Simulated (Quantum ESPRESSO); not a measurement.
# Al4Ni3 in Quantum ESPRESSO: settings compared, part 2 of 2

Quantum ESPRESSO 7.5. Earlier steps stand in the parts before.

## Step 3: Work function, PBEsol+D3(BJ), collinear spin, ferromagnetic start

Contents of pw.in:

```
&CONTROL
  calculation = 'scf'
  prefix = 'pwscf'
  outdir = './tmp'
  pseudo_dir = './pseudo'
  tprnfor = .true.
  disk_io = 'low'
/
&SYSTEM
  ibrav = 0
  celldm(1) = 8
  nat = 7
  ntyp = 2
  ecutwfc = 40
  ecutrho = 200
  nbnd = 47
  input_dft = 'pbesol'
  occupations = 'smearing'
  smearing = 'mp'
  degauss = 0.00367493
  nspin = 2
  starting_magnetization(1) = 0
  starting_magnetization(2) = 0.0556
  vdw_corr = 'grimme-d3'
  dftd3_version = 4
  assume_isolated = 'esm'
  esm_bc = 'bc1'
/
&ELECTRONS
  conv_thr = 7d-09
  electron_maxstep = 150
  mixing_beta = 0.3
  mixing_mode = 'local-TF'
  tqr = .true.
/
ATOMIC_SPECIES
Al    26.9815 al_pbe_v1.uspp.F.UPF
Ni    58.6934 ni_pbe_v1.4.uspp.F.UPF
CELL_PARAMETERS alat
  0.6805376206309   0.0000000000000   0.0000000000000
  0.0000000000000   0.6805376206309   0.0000000000000
  0.0000000000000   0.0000000000000   5.5848493455659
ATOMIC_POSITIONS crystal
Al     0.0000000000    0.0000000000   -0.1827813729
Ni     0.5000000000    0.5000000000   -0.1218542486
Al     0.0000000000    0.0000000000   -0.0609271243
Ni     0.5000000000    0.5000000000    0.0000000000
Al     0.0000000000    0.0000000000    0.0609271243
Ni     0.5000000000    0.5000000000    0.1218542486
Al     0.0000000000    0.0000000000    0.1827813729
K_POINTS automatic
9 9 1 0 0 0
```

Contents of pp_density.in:

```
&INPUTPP
  prefix = 'pwscf'
  outdir = './tmp'
  filplot = 'density.dat'
  plot_num = 0
/
&PLOT
  nfile = 1
  filepp(1) = 'density.dat'
  iflag = 3
  output_format = 6
  fileout = 'density.cube'
/
```

Contents of pp_potential.in:

```
&INPUTPP
  prefix = 'pwscf'
  outdir = './tmp'
  filplot = 'potential.dat'
  plot_num = 11
/
&PLOT
  nfile = 1
  filepp(1) = 'potential.dat'
  iflag = 3
  output_format = 6
  fileout = 'potential.cube'
/
```

Contents of pp_spin.in:

```
&INPUTPP
  prefix = 'pwscf'
  outdir = './tmp'
  filplot = 'spin.dat'
  plot_num = 6
/
&PLOT
  nfile = 1
  filepp(1) = 'spin.dat'
  iflag = 3
  output_format = 6
  fileout = 'spin.cube'
/
```

Potentials or basis: GBRV 1.5 PBE.

Run with:

```
$ OMP_NUM_THREADS=1 mpirun -n 2 pw.x -nk 2 -in pw.in > pw.out
$ OMP_NUM_THREADS=1 mpirun -n 1 pp.x -in pp_density.in > pp_density.out
$ OMP_NUM_THREADS=1 mpirun -n 1 pp.x -in pp_potential.in > pp_potential.out
$ OMP_NUM_THREADS=1 mpirun -n 1 pp.x -in pp_spin.in > pp_spin.out
```

pw.out:

```text
This program is part of the open-source Quantum ESPRESSO suite
     for quantum simulation of materials; please cite
         "P. Giannozzi et al., J. Phys.:Condens. Matter 21 395502 (2009);
         "P. Giannozzi et al., J. Phys.:Condens. Matter 29 465901 (2017);
         "P. Giannozzi et al., J. Chem. Phys. 152 154105 (2020);
     in publications or presentations arising from this work. More details at

     IMPORTANT: XC functional enforced from input :
     Exchange-correlation= PBESOL
                           (   1   4  10   8   0   0   0)
     Any further DFT definition will be discarded
     Please, verify this is what you really want

     Message from routine setup:
[... 7 lines left out ...]
     --------------------
     sticks:   dense  smooth     PW     G-vecs:    dense   smooth      PW
     Sum         481     373    121                63393    45191    7797

     Using Slab Decomposition

     bravais-lattice index     =            0
     lattice parameter (alat)  =       8.0000  a.u.
     unit-cell volume          =    1324.2979 (a.u.)^3
     number of atoms/cell      =            7
     number of atomic types    =            2
     number of electrons       =        66.00
     number of Kohn-Sham states=           47
     kinetic-energy cutoff     =      40.0000  Ry
     charge density cutoff     =     200.0000  Ry
     scf convergence threshold =      7.0E-09
     mixing beta               =       0.3000
     number of iterations used =            8  local-TF  mixing
     Exchange-correlation= PBESOL
                           (   1   4  10   8   0   0   0)

     Effective Screening Medium Method
     =================================
     Boundary Conditions: Vacuum-Slab-Vacuum
     total charge in unit cell        =   0.0000
     grid points for fit at edges     =        4

     celldm(1)=   8.000000  celldm(2)=   0.000000  celldm(3)=   0.000000
     celldm(4)=   0.000000  celldm(5)=   0.000000  celldm(6)=   0.000000

     crystal axes: (cart. coord. in units of alat)
               a(1) = (   0.680538   0.000000   0.000000 )
               a(2) = (   0.000000   0.680538   0.000000 )
               a(3) = (   0.000000   0.000000   5.584849 )

     reciprocal axes: (cart. coord. in units 2 pi/alat)
               b(1) = (  1.469426  0.000000  0.000000 )
               b(2) = (  0.000000  1.469426  0.000000 )
               b(3) = (  0.000000  0.000000  0.179056 )

     PseudoPot. # 1 for Al read from file:
     al_pbe_v1.uspp.F.UPF
     Pseudo is Ultrasoft + core correction, Zval =  3.0
     Generated by new atomic code, or converted to UPF format
     Using radial grid of  893 points,  3 beta functions with:
                l(1) =   0
                l(2) =   1
                l(3) =   2
     Q(r) pseudized with  8 coefficients,  rinner =    0.900   0.900   0.900
                                                       0.900   0.900

     PseudoPot. # 2 for Ni read from file:
     ni_pbe_v1.4.uspp.F.UPF
     Pseudo is Ultrasoft + core correction, Zval = 18.0
     Generated by new atomic code, or converted to UPF format
     Using radial grid of  865 points,  6 beta functions with:
                l(1) =   0
                l(2) =   0
                l(3) =   1
                l(4) =   1
                l(5) =   2
                l(6) =   2
     Q(r) pseudized with 10 coefficients,  rinner =    0.980   0.980   0.980
[... 54 lines left out ...]
        k(    1) = (   0.0000000   0.0000000   0.0000000), wk =   0.0123457
        k(    2) = (   0.0000000   0.1632696   0.0000000), wk =   0.0493827
        k(    3) = (   0.0000000   0.3265392   0.0000000), wk =   0.0493827
        k(    4) = (   0.0000000   0.4898088   0.0000000), wk =   0.0493827
        k(    5) = (   0.0000000   0.6530784   0.0000000), wk =   0.0493827
        k(    6) = (   0.1632696   0.1632696   0.0000000), wk =   0.0493827
        k(    7) = (   0.1632696   0.3265392   0.0000000), wk =   0.0987654
        k(    8) = (   0.1632696   0.4898088   0.0000000), wk =   0.0987654
        k(    9) = (   0.1632696   0.6530784   0.0000000), wk =   0.0987654
        k(   10) = (   0.3265392   0.3265392   0.0000000), wk =   0.0493827
        k(   11) = (   0.3265392   0.4898088   0.0000000), wk =   0.0987654
        k(   12) = (   0.3265392   0.6530784   0.0000000), wk =   0.0987654
        k(   13) = (   0.4898088   0.4898088   0.0000000), wk =   0.0493827
        k(   14) = (   0.4898088   0.6530784   0.0000000), wk =   0.0987654
        k(   15) = (   0.6530784   0.6530784   0.0000000), wk =   0.0493827

     Dense  grid:    63393 G-vectors     FFT dimensions: (  25,  25, 216)

     Smooth grid:    45191 G-vectors     FFT dimensions: (  24,  24, 180)
     Real space treatment of Q(r)

     Check: negative core charge=   -0.000006

     Initializing real-space augmentation for DENSE grid
     Message from routine real_space_q:
     integrated real space q too different from target q
     Largest difference:   0.007758 for atom type # 2
     Generating pointlists ...
     new r_m :   0.2431 (alat units)  1.9449 (a.u.) for type    1
     new r_m :   0.2431 (alat units)  1.9449 (a.u.) for type    2

     Initial potential from superposition of free atoms

     starting charge      59.9901, renormalised to      66.0000

     negative rho (up, down):  4.751E-04 4.230E-04
     Starting wfcs are   55 randomized atomic wfcs

     Self-consistent Calculation

     iteration #  1     ecut=    40.00 Ry     beta= 0.30
     Davidson diagonalization with overlap
     c_bands:  2 eigenvalues not converged
     c_bands:  2 eigenvalues not converged
     c_bands:  1 eigenvalues not converged
     ethr =  1.00E-02,  avg # of iterations = 15.3
[... 114 lines left out ...]
     total magnetization       =     0.66 Bohr mag/cell
     absolute magnetization    =     0.73 Bohr mag/cell

[... 83 further cycles ...]
     iteration # 94     ecut=    40.00 Ry     beta= 0.30
     Davidson diagonalization with overlap
     ethr =  2.03E-09,  avg # of iterations =  2.6

     negative rho (up, down):  2.570E-04 2.561E-04
[... 103 lines left out ...]
     iteration #103     ecut=    40.00 Ry     beta= 0.30
     Davidson diagonalization with overlap
     ethr =  1.54E-11,  avg # of iterations =  7.8

     negative rho (up, down):  2.137E-04 2.137E-04

     Magnetic moment per site  (integrated on atomic sphere of radius R)
     atom   1 (R=0.243)  charge=  1.1008  magn=  0.0001
     atom   2 (R=0.243)  charge= 16.8167  magn=  0.0001
     atom   3 (R=0.243)  charge=  1.2419  magn=  0.0000
     atom   4 (R=0.243)  charge= 16.8199  magn= -0.0001
     atom   5 (R=0.243)  charge=  1.2419  magn=  0.0000
     atom   6 (R=0.243)  charge= 16.8167  magn=  0.0001
     atom   7 (R=0.243)  charge=  1.1008  magn=  0.0001

     End of self-consistent calculation

 ------ SPIN UP ------------

          k = 0.0000 0.0000 0.0000 (  5713 PWs)   bands (ev):

  -107.6382-107.6382-107.5675 -68.0672 -68.0672 -68.0671 -68.0671 -68.0628
   -68.0617 -67.9956 -67.9946 -67.9946 -15.2905 -14.4438 -13.0660 -11.4093
    -9.5754  -8.1980  -7.6499  -7.5646  -7.4266  -7.2310  -6.4897  -6.4897
    -6.2853  -6.2853  -5.9759  -5.9759  -5.8420  -5.8310  -5.7366  -5.2121
    -5.0479  -3.6949  -1.6518  -0.5892   0.1453   0.6964   1.3806   1.3806
     2.2731   2.2731   2.4239   3.1490   3.7128   3.7128   3.8089
[... 120 lines left out ...]
  -107.6354-107.6354-107.5647 -68.0872 -68.0872 -68.0871 -68.0871 -68.0588
   -68.0578 -68.0146 -68.0146 -67.9918  -9.7222  -9.3190  -8.7344  -8.4141
    -8.2926  -8.1553  -7.9450  -7.6197  -7.4106  -7.1772  -6.8284  -6.6942
    -6.5591  -5.7483  -5.7031  -5.6349  -5.5340  -5.2628  -4.8929  -4.6130
    -3.6003  -3.1467  -2.5423  -2.1809  -2.1565  -1.9803  -1.7173  -1.4307
    -1.1380  -1.0603  -0.4859  -0.1102   0.1523   0.9640   1.1232

 ------ SPIN DOWN ----------

          k = 0.0000 0.0000 0.0000 (  5713 PWs)   bands (ev):

  -107.6382-107.6382-107.5677 -68.0672 -68.0672 -68.0671 -68.0671 -68.0627
   -68.0617 -67.9958 -67.9948 -67.9948 -15.2905 -14.4437 -13.0659 -11.4091
    -9.5752  -8.1978  -7.6499  -7.5647  -7.4266  -7.2311  -6.4897  -6.4897
    -6.2854  -6.2854  -5.9760  -5.9760  -5.8420  -5.8311  -5.7367  -5.2118
    -5.0473  -3.6945  -1.6515  -0.5889   0.1456   0.6967   1.3806   1.3806
     2.2732   2.2732   2.4242   3.1494   3.7129   3.7129   3.8110
[... 120 lines left out ...]
  -107.6355-107.6354-107.5649 -68.0872 -68.0872 -68.0871 -68.0871 -68.0588
   -68.0578 -68.0148 -68.0148 -67.9919  -9.7222  -9.3189  -8.7343  -8.4141
    -8.2927  -8.1554  -7.9450  -7.6197  -7.4106  -7.1772  -6.8284  -6.6942
    -6.5591  -5.7483  -5.7031  -5.6349  -5.5341  -5.2629  -4.8928  -4.6129
    -3.6003  -3.1466  -2.5423  -2.1802  -2.1563  -1.9798  -1.7172  -1.4307
    -1.1379  -1.0600  -0.4857  -0.1099   0.1526   0.9644   1.1236

     the Fermi energy is    -4.3231 ev

!    total energy              =   -1055.67965186 Ry
     estimated scf accuracy    <          4.3E-09 Ry
     smearing contrib. (-TS)   =       0.00003694 Ry
     internal energy E=F+TS    =   -1055.67968880 Ry

     The total energy is F=E-TS. E is the sum of the following terms:
     one-electron contribution =    9514.53320052 Ry
     hartree contribution      =   -4766.56138834 Ry
     xc contribution           =    -122.68332872 Ry
     ewald contribution        =   -5680.82294469 Ry
     DFT-D3 Dispersion         =      -0.14522757 Ry

     total magnetization       =     0.00 Bohr mag/cell
     absolute magnetization    =     0.00 Bohr mag/cell

     convergence has been achieved in 103 iterations

     negative rho (up, down):  2.137E-04 2.137E-04

     Forces acting on atoms (cartesian axes, Ry/au):

     atom    1 type  1   force =     0.00000000    0.00000000    0.01647138
     atom    2 type  2   force =     0.00000000    0.00000000   -0.00052086
     atom    3 type  1   force =     0.00000000    0.00000000    0.00470621
     atom    4 type  2   force =     0.00000000    0.00000000    0.00000000
     atom    5 type  1   force =     0.00000000    0.00000000   -0.00470621
     atom    6 type  2   force =     0.00000000    0.00000000    0.00052086
     atom    7 type  1   force =     0.00000000    0.00000000   -0.01647138

     Total force =     0.024237     Total SCF correction =     0.000307

=------------------------------------------------------------------------------=
   JOB DONE.
=------------------------------------------------------------------------------=
```

Wall time 18 min (2 MPI ranks of Intel Xeon Platinum 8259CL at 2.50GHz (Skylake/Cascade Lake), shared host); peak memory 0.44 GiB.

What came out:

| Item | Value |
| --- | --- |
| Free energy | -14363.2534 eV |
| Largest force | 0.423 eV/Å |
| Band gap on the k mesh | none (metal or under the smearing width) |
| Net moment | 0.00 μB per cell |
| Absolute moment | 0.00 μB per cell |
| Valence electrons inside the program's atomic spheres | Al 1.10, 1.24; Ni 16.82 |
| Work function of the upper face | 4.32 eV |
| Work function of the lower face | 4.32 eV |

Forces on the atoms (eV/Å):
```
Al   0.000  0.000  0.423
Ni   0.000  0.000 -0.013
Al   0.000  0.000  0.121
Ni   0.000  0.000  0.000
Al   0.000  0.000 -0.121
Ni   0.000  0.000  0.013
Al   0.000  0.000 -0.423
```

Caveat: the potentials were made for another functional, which shifts forces and pressure; real space augmentation costs some meV and hundredths of eV per Å.

## Step 4: Band structure, PBEsol+D3(BJ), collinear spin, ferromagnetic start

Contents of pw.in:

```
&CONTROL
  calculation = 'scf'
  prefix = 'pwscf'
  outdir = './tmp'
  pseudo_dir = './pseudo'
  tprnfor = .true.
  disk_io = 'low'
  tefield = .true.
  dipfield = .true.
/
&SYSTEM
  ibrav = 0
  celldm(1) = 8
  nat = 7
  ntyp = 2
  ecutwfc = 40
  ecutrho = 200
  nbnd = 47
  occupations = 'smearing'
  smearing = 'gaussian'
  degauss = 0.00367493
  nspin = 2
  starting_magnetization(1) = 0
  starting_magnetization(2) = 0.0556
  vdw_corr = 'grimme-d3'
  dftd3_version = 4
  edir = 3
  emaxpos = 0.9788
  eopreg = 0.0423
  eamp = 0
/
&ELECTRONS
  conv_thr = 7d-09
  electron_maxstep = 150
  mixing_beta = 0.3
  mixing_mode = 'local-TF'
  diagonalization = 'paro'
  tqr = .true.
/
ATOMIC_SPECIES
Al    26.9815 al_pbesol_v1.uspp.F.UPF
Ni    58.6934 ni_pbesol_v1.4.uspp.F.UPF
CELL_PARAMETERS alat
  0.6805376206309   0.0000000000000   0.0000000000000
  0.0000000000000   0.6805376206309   0.0000000000000
  0.0000000000000   0.0000000000000   5.5848493455659
ATOMIC_POSITIONS crystal
Al     0.0000000000    0.0000000000    0.3172186271
Ni     0.5000000000    0.5000000000    0.3781457514
Al     0.0000000000    0.0000000000    0.4390728757
Ni     0.5000000000    0.5000000000    0.5000000000
Al     0.0000000000    0.0000000000    0.5609271243
Ni     0.5000000000    0.5000000000    0.6218542486
Al     0.0000000000    0.0000000000    0.6827813729
K_POINTS automatic
6 6 1 0 0 0
```

Contents of bands.in:

```
&CONTROL
  calculation = 'bands'
  prefix = 'pwscf'
  outdir = './tmp'
  pseudo_dir = './pseudo'
  disk_io = 'low'
  verbosity = 'high'
  tefield = .true.
  dipfield = .true.
/
&SYSTEM
  ibrav = 0
  celldm(1) = 8
  nat = 7
  ntyp = 2
  ecutwfc = 40
  ecutrho = 200
  nbnd = 47
  occupations = 'smearing'
  smearing = 'gaussian'
  degauss = 0.00367493
  nspin = 2
  starting_magnetization(1) = 0
  starting_magnetization(2) = 0.0556
  vdw_corr = 'grimme-d3'
  dftd3_version = 4
  edir = 3
  emaxpos = 0.9788
  eopreg = 0.0423
  eamp = 0
/
&ELECTRONS
  conv_thr = 1d-06
  electron_maxstep = 150
  mixing_beta = 0.3
  mixing_mode = 'local-TF'
  diagonalization = 'paro'
  tqr = .true.
  diago_david_ndim = 4
/
ATOMIC_SPECIES
Al    26.9815 al_pbesol_v1.uspp.F.UPF
Ni    58.6934 ni_pbesol_v1.4.uspp.F.UPF
CELL_PARAMETERS alat
  0.6805376206309   0.0000000000000   0.0000000000000
  0.0000000000000   0.6805376206309   0.0000000000000
  0.0000000000000   0.0000000000000   5.5848493455659
ATOMIC_POSITIONS crystal
Al     0.0000000000    0.0000000000    0.3172186271
Ni     0.5000000000    0.5000000000    0.3781457514
Al     0.0000000000    0.0000000000    0.4390728757
Ni     0.5000000000    0.5000000000    0.5000000000
Al     0.0000000000    0.0000000000    0.5609271243
Ni     0.5000000000    0.5000000000    0.6218542486
Al     0.0000000000    0.0000000000    0.6827813729
K_POINTS crystal
36
 0.5000000000  0.5000000000  0.0000000000 1
 0.4642857143  0.4642857143  0.0000000000 1
 0.4285714286  0.4285714286  0.0000000000 1
 0.3928571429  0.3928571429  0.0000000000 1
 0.3571428571  0.3571428571  0.0000000000 1
 0.3214285714  0.3214285714  0.0000000000 1
 0.2857142857  0.2857142857  0.0000000000 1
 0.2500000000  0.2500000000  0.0000000000 1
 0.2142857143  0.2142857143  0.0000000000 1
 0.1785714286  0.1785714286  0.0000000000 1
 0.1428571429  0.1428571429  0.0000000000 1
 0.1071428571  0.1071428571  0.0000000000 1
 0.0714285714  0.0714285714  0.0000000000 1
 0.0357142857  0.0357142857  0.0000000000 1
 0.0000000000  0.0000000000  0.0000000000 1
 0.0000000000  0.0500000000  0.0000000000 1
 0.0000000000  0.1000000000  0.0000000000 1
 0.0000000000  0.1500000000  0.0000000000 1
 0.0000000000  0.2000000000  0.0000000000 1
 0.0000000000  0.2500000000  0.0000000000 1
 0.0000000000  0.3000000000  0.0000000000 1
 0.0000000000  0.3500000000  0.0000000000 1
 0.0000000000  0.4000000000  0.0000000000 1
 0.0000000000  0.4500000000  0.0000000000 1
 0.0000000000  0.5000000000  0.0000000000 1
 0.0454545455  0.5000000000  0.0000000000 1
 0.0909090909  0.5000000000  0.0000000000 1
 0.1363636364  0.5000000000  0.0000000000 1
 0.1818181818  0.5000000000  0.0000000000 1
 0.2272727273  0.5000000000  0.0000000000 1
 0.2727272727  0.5000000000  0.0000000000 1
 0.3181818182  0.5000000000  0.0000000000 1
 0.3636363636  0.5000000000  0.0000000000 1
 0.4090909091  0.5000000000  0.0000000000 1
 0.4545454545  0.5000000000  0.0000000000 1
 0.5000000000  0.5000000000  0.0000000000 1
```

Potentials or basis: GBRV 1.5 PBEsol.

Run with:

```
$ OMP_NUM_THREADS=1 mpirun -n 2 pw.x -nk 2 -in pw.in > pw.out
$ OMP_NUM_THREADS=1 mpirun -n 2 pw.x -nk 2 -in bands.in > bands.out
```

Wall time 16 min (2 MPI ranks of Intel Xeon Platinum 8259CL at 2.50GHz (Skylake/Cascade Lake), shared host); peak memory 0.52 GiB.

It converged, with:

```
Free energy                                           : -14370.6629 eV
Largest force                                         : 0.347 eV/Å
Band gap on the k mesh                                : none (metal or under the smearing width)
Net moment                                            : 0.18 μB per cell
Absolute moment                                       : 0.18 μB per cell
Site moments                                          : Al +0.00, +0.01; Ni +0.05, +0.03 μB
Valence electrons inside the program's atomic spheres : Al 1.10, 1.24; Ni 16.82
Dipole across the slab                                : 0.00 D
```

Forces in eV/Å, atoms in the order of the input:
```
Al   0.000  0.000  0.347
Ni   0.000  0.000 -0.023
Al   0.000  0.000  0.194
Ni   0.000  0.000  0.000
Al   0.000  0.000 -0.194
Ni   0.000  0.000  0.023
Al   0.000  0.000 -0.347
```

Levels at the corners of the path, in eV from the Fermi level:
Spin up:
```
point  band 31  band 32  band 33  band 34  band 35  band 36
    M    -1.01     0.50     0.50     1.47     1.62     2.01
    Γ    -1.43    -0.91    -0.74     0.63     2.68     3.76
    X    -1.58    -0.93    -0.84    -0.75    -0.12    -0.08
    M    -1.01     0.50     0.50     1.47     1.62     2.01
```
Spin down:
```csv
point,band 31,band 32,band 33,band 34,band 35,band 36
M,-0.98,0.52,0.52,1.49,1.65,2.03
Γ,-1.40,-0.88,-0.71,0.64,2.69,3.76
X,-1.54,-0.87,-0.77,-0.69,-0.10,-0.06
M,-0.98,0.52,0.52,1.49,1.65,2.03
```

Caveat: the k mesh is coarse (spacing up to 0.36 Å⁻¹), so the values aren't converged; real space augmentation costs some meV and hundredths of eV per Å.

## Step 5: Overview

```csv
task,level,potentials or basis,k mesh,cutoff (eV),smearing,boundary across the vacuum,assume isolated,esm bc,diagonalization,tefield,other keys,mesh quality,gap on the mesh (eV),moment (μB),largest force (eV/Å),work function (eV)
work function,rev-vdW-DF2,SSSP 1.3 efficiency PBE,9 × 9 × 1,748,fermi-dirac 0.1 eV,none,-,-,-,-,-,not flagged,none,0.00,0.20,4.41
work function,PBEsol+D3(BJ),GBRV 1.5 PBE,9 × 9 × 1,544,methfessel-paxton 0.05 eV,esm,esm,bc1,-,-,-,not flagged,none,0.00,0.42,4.32
band structure,PBEsol+D3(BJ),GBRV 1.5 PBEsol,6 × 6 × 1,544,gaussian 0.05 eV,dipole,-,-,paro,yes,diagonalization = paro; k = 6 × 6 × 1,coarse,none,0.18,0.35,-
```

Alike in all rows: spin collinear, ferromagnetic start; cell as given.

Caveats: some runs use coarse meshes; real space augmentation costs some meV and hundredths of eV per Å; the potentials were made for another functional, which shifts forces and pressure (some runs).

Total energies depend on the potentials used, so only differences within one code and one set of settings carry meaning.
